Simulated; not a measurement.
Al2O3:

```
CELL_PARAMETERS angstrom
1.50084 0.86651 5.76671
-1.50084 0.86651 5.76671
0.00000 -1.73302 5.76671
ATOMIC_POSITIONS crystal
Al 0.30674 0.30674 0.30674
Al 0.80706 0.80706 0.80706
O 0.19349 0.19349 0.19349
O 0.41788 0.41788 0.41788
O 0.97183 0.97183 0.97183
```

Measurements of this composition are mostly on another form, of space group No. 167.

Base run:

```yaml
Program: an electronic-structure code
Functional: LDA
Potentials_or_basis: built-in PAW
Cutoff: "420 eV (not typed: the program's choice for these potentials)"
k_mesh: 10 × 10 × 10
Occupations: fermi-dirac, width 0.05 eV
Spin: no spin polarisation
```

Its results: band gap on the k mesh 4.22 eV, direct; pressure -3.9 GPa; largest force 0.019 eV/Å.

Task: The run is repeated on the same cell with these changes: functional from LDA to r2SCAN; cutoff from 420 eV (not typed: the program's choice for these potentials) to 500 eV (not typed: the program's choice for these potentials). What comes out?

Result: Band gap on the k mesh 5.09 eV, direct; pressure 0.7 GPa; largest force 0.023 eV/Å.

r2SCAN gives the wider gap, since meta-GGAs in the generalised Kohn-Sham scheme recover part of the derivative discontinuity.

Caveats: the PAW data sets come from PBE, with cores solved anew for the run's functional, which leaves a small shift of forces and pressure.

Wall times with 5 atoms in the input: LDA band structure, 13 s; r2SCAN band structure, 20 s. They ran on one thread of Intel Xeon at 2.3 GHz. Launch command: `dft run input.yaml --threads 1 --pin off --max-ram 3584MiB --backend cpu --events-out ev --progress --plain --runs-dir out`. Each time covers all that its run computed. The hosts were shared, and the program was a development build.
